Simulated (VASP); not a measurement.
# GaAs: relaxation with set parts of the cell free, by free to move

GaAs, P1 (no. 1), 8 atoms in the cell. PBE, constrained relaxation; PAW potentials As, Ga_d (PBE set).

| Free to move | Volume (Å³/atom) | Pressure in a fresh run at the final cell (GPa) | Pressure printed at the end of the relaxation (GPa) | Ionic steps, all stages | Electronic steps, all stages |
|---|---|---|---|---|---|
| atoms | 22.956 | 2.07 | 2.07 | 24 | 132 |
| atoms, shape and volume | 23.673 | 0.03 | 0.03 | 22 | 161 |
| atoms and shape at fixed volume | 22.956 | 2.06 | 2.06 | 21 | 149 |
| shape alone | 22.956 | 2.14 | 2.13 | 11 | 81 |
| shape and volume | 23.730 | 0.02 | 0.02 | 15 | 116 |
| volume alone | 23.728 | 0.04 | -0.02 | 13 | 101 |
| atoms and volume | 23.673 | 0.01 | 0.01 | 21 | 150 |
| atoms and the z components of the lattice | 23.397 | 0.71 | 0.71 | 16 | 117 |
| atoms and the x and y components of the lattice | 23.556 | 0.31 | 0.31 | 21 | 153 |
| atoms and the y and z components of the lattice | 23.565 | 0.34 | 0.34 | 19 | 141 |

Limits: the start was distorted on purpose (random strain, atoms moved at random), so the space group given is the start's and not the crystal's.

## Input of the first row

INCAR.step1:
```
PREC = Accurate
ENCUT = 400
EDIFF = 1E-6
ISMEAR = 0
SIGMA = 0.05
LREAL = False
LASPH = True
NELM = 100
ALGO = Normal
LWAVE = False
LCHARG = False
IBRION = 2
NSW = 80
ISIF = 2
EDIFFG = -0.01
POTIM = 0.5
ISYM = 0
KPAR = 4
```

INCAR.step3, as INCAR.step1 but for:
```
- IBRION = 2
- NSW = 80
- EDIFFG = -0.01
- POTIM = 0.5
+ NSW = 0
```

KPOINTS:
```
k-points
0
Gamma
  3 3 3
```

POSCAR.step1:
```
GaAs
1.0
    5.6732380000     -0.0136120000     -0.0058380000
   -0.0136120000      5.7048860000      0.0290460000
   -0.0058380000      0.0290460000      5.6743120000
As Ga
4 4
Direct
    0.2552700000      0.2533930000      0.2507300000
    0.2418000000      0.7540770000      0.7516770000
    0.7480600000      0.2514280000      0.7510090000
    0.7548490000      0.7469130000      0.2524970000
   -0.0035700000     -0.0046500000     -0.0059080000
    0.0073390000      0.4970050000      0.4956420000
    0.4960580000     -0.0054200000      0.4980970000
    0.5001950000      0.5072530000      0.0062550000
```

POSCAR.step3:
```
GaAs
1.0
    5.6732380000     -0.0136120000     -0.0058380000
   -0.0136120000      5.7048860000      0.0290460000
   -0.0058380000      0.0290460000      5.6743120000
As Ga
4 4
Direct
    0.2495882471      0.2499545691      0.2500432078
    0.2490202971      0.7501655866      0.7503715925
    0.7489673985      0.2503193044      0.7502394824
    0.7496708702      0.7500496711      0.2506413710
    0.0002961811      0.0000953423      0.9994808015
    0.0010741330      0.4993494966      0.4996197740
    0.5005898026      0.9996779034      0.4997369285
    0.5007940705      0.5003871265      0.9998658424
```

Commands (each step's output is kept before the next begins):
```
cat potpaw_PBE.64/As/POTCAR potpaw_PBE.64/Ga_d/POTCAR > POTCAR
cp INCAR.step1 INCAR
cp POSCAR.step1 POSCAR
mpirun -np 4 vasp_std > vasp.out
cp CONTCAR POSCAR
mpirun -np 4 vasp_std > vasp.out
cp CONTCAR POSCAR
cp INCAR.step3 INCAR
cp POSCAR.step3 POSCAR
mpirun -np 4 vasp_std > vasp.out
```

Changes of the last row against the first:
```
(steps 1 and 2)
- ISIF = 2
+ ISIF = 3
+ LATTICE_CONSTRAINTS = .FALSE. .TRUE. .TRUE.
```

VASP 6.6.1 took 579 s on 4 cores (AMD EPYC 7R43 (Zen 3)), a shared host.
